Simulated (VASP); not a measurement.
Set up this calculation in VASP 6.6.1, as the native input.

| Item | Value |
| --- | --- |
| Task | Born charges and dielectric tensor |
| Functional | RPBE |
| Potentials or basis | VASP PAW PBE potentials, release 64 (Pb_d, O) |
| Cutoff | 520 eV |
| k mesh | 7 × 7 × 6 |
| Occupations | fermi-dirac, width 0.1 eV |
| Spin | no spin polarisation |
| Further INCAR settings | ALGO = Fast; EDIFF = 1e-08; IBRION = 8 |

The structure of PbO (Litharge) lies in POSCAR:

```
PbO
1.0
    3.9900000000      0.0000000000      0.0000000000
    0.0000000000      3.9900000000      0.0000000000
    0.0000000000      0.0000000000      5.0100000000
Pb O
2 2
Direct
    0.5000000000      0.0000000000      0.7600000000
    0.0000000000      0.5000000000      0.2400000000
    0.5000000000      0.5000000000      0.0000000000
    0.0000000000      0.0000000000      0.0000000000
```

The input as run:

INCAR

```
SYSTEM = PbO
ALGO = Fast
EDIFF = 1E-8
ENCUT = 520
GGA = RP
IBRION = 8
ISIF = 2
ISMEAR = -1
LASPH = .True.
LCHARG = .False.
LEPSILON = .True.
LREAL = .False.
LWAVE = .False.
NELM = 60
PREC = Accurate
SIGMA = 0.1
```

KPOINTS

```
k-points
0
Gamma
  7 7 6
  0 0 0
```

Potentials or basis: VASP PAW PBE potentials, release 64 (Pb_d, O).

Run with:

```bash
$ cat potpaw_PBE.64/Pb_d/POTCAR potpaw_PBE.64/O/POTCAR > POTCAR
$ mpirun -np 1 vasp_std > vasp.out
```

It gave:

- Band gap on the k mesh: 1.47 eV, indirect (least direct gap 2.44 eV)
- Electronic dielectric tensor (diagonal): 6.75, 6.75, 6.16
- Born charges (mean of the diagonal): Pb +2.88; O -2.88 e
- Highest phonon frequency at Γ, LO-TO splitting left out: 419 cm⁻¹

Caveat: spin-orbit coupling is left out, which as a rule narrows the gap of such compounds by several tenths of an eV; an odd mesh through Γ misses points on the zone boundary, where band edges often lie.

Wall time 29 min on 1 thread of Intel(R) Xeon(R) Platinum 8488C (Sapphire Rapids), on a shared host, peak memory 0.54 GiB.
